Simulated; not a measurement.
# SbICl8: a single-point run

Aim: the field gradients at the nuclei of SbICl8, from a sound single-point run.

Method: DFT, PBE, plane-wave PAW, default files, scalar-relativistic.

## (1) The structure to begin with

It takes space group P4_1 (No. 76, tetragonal). Conventional cell: a = 6.980 Å, b = 6.980 Å, c = 24.200 Å, α = 90.00°, β = 90.00°, γ = 90.00°. Sb (site symmetry 1) is surrounded by 6 Cl at 2.26 to 2.44 Å. I (site symmetry 1) is surrounded by 2 Cl at 2.29 to 2.33 Å. Cl (site symmetry 1) has 1 Sb at 2.33 Å as nearest neighbours. Cl (site symmetry 1) has 1 Sb at 2.31 Å as nearest neighbours. Around Cl (site symmetry 1) lie 1 Sb at 2.26 Å. Around Cl (site symmetry 1) lie 1 I at 2.33 Å. Cl (site symmetry 1) is surrounded by 1 Sb at 2.44 Å. Only part of the 10 independent sites is listed.

Structure file:

```
Sb I Cl
1.0
     6.98000    0.00000    0.00000
     0.00000    6.98000    0.00000
     0.00000    0.00000   24.20000
Sb I Cl
4 4 32
Direct
  0.23900 0.00100 0.00000
  0.99900 0.23900 0.25000
  0.76100 0.99900 0.50000
  0.00100 0.76100 0.75000
  0.75400 0.84800 0.12250
  0.15200 0.75400 0.37250
  0.24600 0.15200 0.62250
  0.84800 0.24600 0.87250
  0.26300 0.75600 0.06500
  0.24400 0.26300 0.31500
  0.73700 0.24400 0.56500
  0.75600 0.73700 0.81500
  0.40000 0.21400 0.05800
  0.78600 0.40000 0.30800
  0.60000 0.78600 0.55800
  0.21400 0.60000 0.80800
  0.07600 0.51900 0.20400
  0.48100 0.07600 0.45400
  0.92400 0.48100 0.70400
  0.51900 0.92400 0.95400
  0.18000 0.05700 0.19300
  0.94300 0.18000 0.44300
  0.82000 0.94300 0.69300
  0.05700 0.82000 0.94300
  0.78100 0.57900 0.06600
  0.42100 0.78100 0.31600
  0.21900 0.42100 0.56600
  0.57900 0.21900 0.81600
  0.72400 0.18200 0.19000
  0.81800 0.72400 0.44000
  0.27600 0.81800 0.69000
  0.18200 0.27600 0.94000
  0.94200 0.11000 0.04000
  0.89000 0.94200 0.29000
  0.05800 0.89000 0.54000
  0.11000 0.05800 0.79000
  0.57000 0.68800 0.18600
  0.31200 0.57000 0.43600
  0.43000 0.31200 0.68600
  0.68800 0.43000 0.93600
```

## (2) Running it

input.yaml

```yaml
crystal:
  lattice:
    - [6.98, 0.0, 0.0]
    - [0.0, 6.98, 0.0]
    - [0.0, 0.0, 24.2]
  atoms:
    - { symbol: Sb, position: [0.239, 0.001, 0.0] }
    - { symbol: Sb, position: [0.999, 0.239, 0.25] }
    - { symbol: Sb, position: [0.761, 0.999, 0.5] }
    - { symbol: Sb, position: [0.001, 0.761, 0.75] }
    - { symbol: I, position: [0.754, 0.848, 0.1225] }
    - { symbol: I, position: [0.152, 0.754, 0.3725] }
    - { symbol: I, position: [0.246, 0.152, 0.6225] }
    - { symbol: I, position: [0.848, 0.246, 0.8725] }
    - { symbol: Cl, position: [0.263, 0.756, 0.065] }
    - { symbol: Cl, position: [0.244, 0.263, 0.315] }
    - { symbol: Cl, position: [0.737, 0.244, 0.565] }
    - { symbol: Cl, position: [0.756, 0.737, 0.815] }
    - { symbol: Cl, position: [0.4, 0.214, 0.058] }
    - { symbol: Cl, position: [0.786, 0.4, 0.308] }
    - { symbol: Cl, position: [0.6, 0.786, 0.558] }
    - { symbol: Cl, position: [0.214, 0.6, 0.808] }
    - { symbol: Cl, position: [0.076, 0.519, 0.204] }
    - { symbol: Cl, position: [0.481, 0.076, 0.454] }
    - { symbol: Cl, position: [0.924, 0.481, 0.704] }
    - { symbol: Cl, position: [0.519, 0.924, 0.954] }
    - { symbol: Cl, position: [0.18, 0.057, 0.193] }
    - { symbol: Cl, position: [0.943, 0.18, 0.443] }
    - { symbol: Cl, position: [0.82, 0.943, 0.693] }
    - { symbol: Cl, position: [0.057, 0.82, 0.943] }
    - { symbol: Cl, position: [0.781, 0.579, 0.066] }
    - { symbol: Cl, position: [0.421, 0.781, 0.316] }
    - { symbol: Cl, position: [0.219, 0.421, 0.566] }
    - { symbol: Cl, position: [0.579, 0.219, 0.816] }
    - { symbol: Cl, position: [0.724, 0.182, 0.19] }
    - { symbol: Cl, position: [0.818, 0.724, 0.44] }
    - { symbol: Cl, position: [0.276, 0.818, 0.69] }
    - { symbol: Cl, position: [0.182, 0.276, 0.94] }
    - { symbol: Cl, position: [0.942, 0.11, 0.04] }
    - { symbol: Cl, position: [0.89, 0.942, 0.29] }
    - { symbol: Cl, position: [0.058, 0.89, 0.54] }
    - { symbol: Cl, position: [0.11, 0.058, 0.79] }
    - { symbol: Cl, position: [0.57, 0.688, 0.186] }
    - { symbol: Cl, position: [0.312, 0.57, 0.436] }
    - { symbol: Cl, position: [0.43, 0.312, 0.686] }
    - { symbol: Cl, position: [0.688, 0.43, 0.936] }
kpoints:
  mp_grid: { grid: [3, 3, 1] }
scf:
  occupations: { method: fermi_dirac, width: 0.02 }
  max_iter: 75
hamiltonian:
  xc: pbe
  pseudopotentials: { kind: paw }
output:
  forces: true
  stress: true
  populations: true
  efg:
    quadrupole_moments_barn: { Sb: -0.543, I: -0.68822, Cl: -0.08112 }
    contact_densities: true
basis:
  ecutwfc: "20 eV"
```

Started as:

```sh
$ dft run input.yaml --threads 1 --pin off --max-ram 3072MiB --backend cpu --events-out ev --progress --plain --runs-dir out
```

What happens when this is run?

The run converged and reported no error, with warnings (cutoff below recommended, gradients without spin orbit, net force over tolerance). It gives a pressure of -546 GPa and a largest force of 200.1 eV/Å, which is large.

The suspect setting: basis.ecutwfc is 20 eV. With so few plane waves the basis is incomplete by a wide margin. The potentials' recommended cutoff is 420 eV.

Run again and compare: delete basis.ecutwfc (the default then holds).

Run times: of two timed runs behind this (inputs of 40 atoms), the shorter took 8.1 s of wall time and the longer 75 s, on one thread (processor not recorded). The program was a development build.
